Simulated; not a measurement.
An input for the program (ScSi2):

The input run.py:

```python
import json

import ase.io
import numpy as np
from ase.calculators.calculator import CalculationFailed, Calculator
from ase.stress import full_3x3_to_voigt_6_stress
from ase.units import GPa

import dft as az

class DftCalculator(Calculator):
    implemented_properties = ["energy", "free_energy", "forces", "stress", "magmom"]

    def calculate(self, atoms, properties, system_changes):
        super().calculate(atoms, properties, system_changes)
        structure = atoms.copy()
        structure.set_constraint()
        structure.set_momenta(None)
        structure.set_masses(None)
        outcome = (
            az.Crystal.from_ase(structure)
            .calculation()
            .basis(xc_grid=3)
            .kpoints(6, 7, 5)
            .functional("r2scan", dispersion="d4")
            .pseudopotentials(kind="gth", accuracy="standard")
            .hubbard(projectors="ortho-atomic", double_counting="fll")
            .hubbard("Sc", "d", u_eff=5.3)
            .scf(tolerance=2e-10)
            .occupations(method="methfessel_paxton", width=0.1)
            .forces()
            .stress()
            .run(threads=2)
        )
        if not outcome.report["converged"]:
            raise CalculationFailed("SCF not converged")
        report = outcome.report
        self.results = {
            "free_energy": report["lagrangian_ev"],
            "energy": report["lagrangian_ev"],
            "forces": np.array(report["forces_ev_ang"]),
            "stress": -GPa * full_3x3_to_voigt_6_stress(report["stress_gpa"]),
            "magmom": report["magnetization_mub"],
        }

np.set_printoptions(precision=5, suppress=True, linewidth=110)
atoms = ase.io.read("ScSi2.cif")
atoms.info.pop("occupancy", None)
atoms.calc = DftCalculator()
print(f"free energy {atoms.get_potential_energy():.6f} eV")
print("forces (eV/A)", atoms.get_forces(), sep="\n")
print("stress (GPa, Voigt, tension positive)", atoms.get_stress() / GPa, sep="\n")
print(f"moment {atoms.get_magnetic_moment():.4f} muB")
```

The input ScSi2.cif:

```cif
data_ScSi2
_cell_length_a 3.63328123
_cell_length_b 3.57668702
_cell_length_c 3.93191043
_cell_angle_alpha 89.37189047
_cell_angle_beta 87.77159261
_cell_angle_gamma 118.37966245
_space_group_name_H-M_alt 'P1'
_space_group_name_Hall 'P 1'
_space_group_IT_number 1
loop_
_space_group_symop_operation_xyz
'x,y,z'
loop_
_atom_site_label
_atom_site_type_symbol
_atom_site_symmetry_multiplicity
_atom_site_Wyckoff_symbol
_atom_site_fract_x
_atom_site_fract_y
_atom_site_fract_z
_atom_site_occupancy
Sc1 Sc 1 a 0.0000000000 0.0000000000 0.0000000000 1
Si1 Si 1 a 0.6666666667 0.3333333333 0.5000000000 1
Si2 Si 1 a 0.3333333333 0.6666666667 0.5000000000 1
```

Potentials or basis: PseudoDojo standard.

Run with:

```bash
$ python run.py
```

Question: What does the program do with it?

Answer: The run stopped without a result. It printed:

Output:

```text
Traceback (most recent call last):
  File "run.py", line 52, in <module>
  File "run.py", line 27, in calculate
  [frames inside libraries left out]
dft.errors.InputError: .pseudopotentials('gth'): not one of nc, nc_fr, paw, paw_fr, all_electron  [hamiltonian.pseudopotentials.kind]
```

Cost: the r2SCAN+D4+U single point behind this (3 atoms in its input) lasted 0.8 s of wall time on 2 threads of Arm Neoverse V1. The host was shared, and the program was a development build.
